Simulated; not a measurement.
**ZnPd: frozen-core PAW against all-electron methods**

```
Zn Pd
1.0
     2.89914    0.00000    0.00000
     0.00000    2.89914    0.00000
     0.00000    0.00000    3.34600
Zn Pd
1 1
Direct
  0.50000 0.50000 0.50000
  0.00000 0.00000 0.00000
```

Atoms are numbered in the order listed.

The cell is COD entry 1538775, as deposited and not checked against the literature; nothing was relaxed.

Spin polarisation is left out, and whether a magnetic state lies lower isn't shown here.

All numbers are computed: DFT, PBE, PAW with the program's default frozen-core files, scalar-relativistic; DFT, PBE, all-electron PAW with datasets made for the crystal, scalar-relativistic; DFT, PBE, all-electron LAPW, scalar-relativistic.

For PAW: a Γ-centred 14×14×12 k mesh, Fermi–Dirac smearing of 0.08 eV, cutoff 420 eV, no spin polarisation. The crystal-made all-electron datasets (AE datasets) take a cutoff of 280 eV at this cell. LAPW targets a basis error of 1 meV/atom. The runs share mesh, smearing and spin set-up. Plane-wave (PAW) pressures include the program's estimate of the Pulay term.

Stress and pressure are positive in compression.

No spin–orbit coupling: at heavy atoms the gradients can be off by tens of per cent for that reason.

In a metal, gradients converge slowly with the k mesh: the values move by tens of per cent from one mesh to another, at times in sign, so only the comparison on one mesh counts.

Levels count from the Fermi level.

| quantity | PAW | AE datasets | LAPW |
| --- | --- | --- | --- |
| pressure (GPa) | 3.86 | 3.84 | 3.84 |
| stress xx (GPa) | 3.57 | 3.54 | 3.54 |
| stress zz (GPa) | 4.45 | 4.44 | 4.44 |
| highest filled level at X (eV) | -2.087 | -2.084 | -2.084 |
| lowest empty level at X (eV) | 0.357 | 0.357 | 0.357 |
| highest filled level at M (eV) | -0.420 | -0.420 | -0.420 |
| lowest empty level at M (eV) | 4.529 | 4.527 | 4.527 |
| highest filled level at Γ (eV) | -1.661 | -1.660 | -1.660 |
| lowest empty level at Γ (eV) | 3.775 | 3.776 | 3.776 |
| field gradient Vzz at Zn1 (10²¹ V/m²) | -1.83 | -1.84 | – |
| field gradient Vzz at Pd2 (10²¹ V/m²) | 3.57 | 3.53 | – |

PAW's pressure differs from the LAPW value by +0.02 GPa. Datasets made for the crystal and LAPW share parts of one code, so their agreement isn't an independent check.

Run times: 3 timed runs behind this (inputs of 2 atoms) took 16 to 47 s of wall time each, on one thread (processor not recorded). Launch command: `dft run input.yaml --threads 1 --pin off --max-ram 2048MiB --backend cpu --events-out ev --progress --plain --runs-dir out`. The program was a development build.
